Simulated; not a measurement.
**A run on InGaP₂ that went wrong**

Intended: InGaP₂, PBEsol, plane waves and PAW. The input:

```yaml
crystal:
  lattice:
    - [2.0273717651, 1.1705036343, 6.6343427726]
    - [-2.0273717651, 1.1705036343, 6.6343427726]
    - [0.0, -2.3410072687, 6.6343427726]
  atoms:
    - { symbol: In, position: [0.500247, 0.500247, 0.500247] }
    - { symbol: Ga, position: [0.000219, 0.000219, 0.000219] }
    - { symbol: P, position: [0.119575, 0.119575, 0.119575], spin: 2.0 }
    - { symbol: P, position: [0.629958, 0.629958, 0.629958] }
basis:
  ecutwfc: 420
kpoints:
  mp_grid: { grid: [12, 12, 12] }
hamiltonian:
  xc: pbesol
scf:
  occupations: { method: gaussian, width: 0.02 }
output:
  forces: true
  stress: true
  eigenvalues: true
  populations: true
magnetization:
  spin_polarized: false
```

Command:

```bash
dft run input.yaml --threads 1 --pin off --max-ram 2560MiB --backend cpu --events-out ev --progress --plain --runs-dir out
```

The program printed:

```text
Error: inconsistent input (magnetization.spin_polarized): false but per-atom `spin:`, `per_species`, `initial_magnetization`, `magnetic_field`, or `spin_locking` is set
```

**Question.** What is the cause?
A. Starting moments without spin polarisation
B. An unconverged density accepted at the iteration limit
C. A cutoff meant in rydberg typed as eV
D. A charge on a gapped cell under fixed occupations
E. A smearing wider than the gap allows

**Answer.** A. Moments need two spin channels. The cure is the moments removed, as this run is meant to be without spin (a magnetic crystal would need spin polarisation switched on instead).

Fix:

```diff
 crystal:
   atoms:
-    - { symbol: P, position: [0.119575, 0.119575, 0.119575], spin: 2.0 }
+    - { symbol: P, position: [0.119575, 0.119575, 0.119575] }
-magnetization:
-  spin_polarized: false
```

The mended run converges, with a pressure of -2.60 GPa, a gap on the mesh of 0.48 eV.

Time of the mended run: 27 s on 1 thread of Intel(R) Xeon(R) 6975P-C (Granite Rapids), with other jobs on the host, peak memory 0.61 GiB.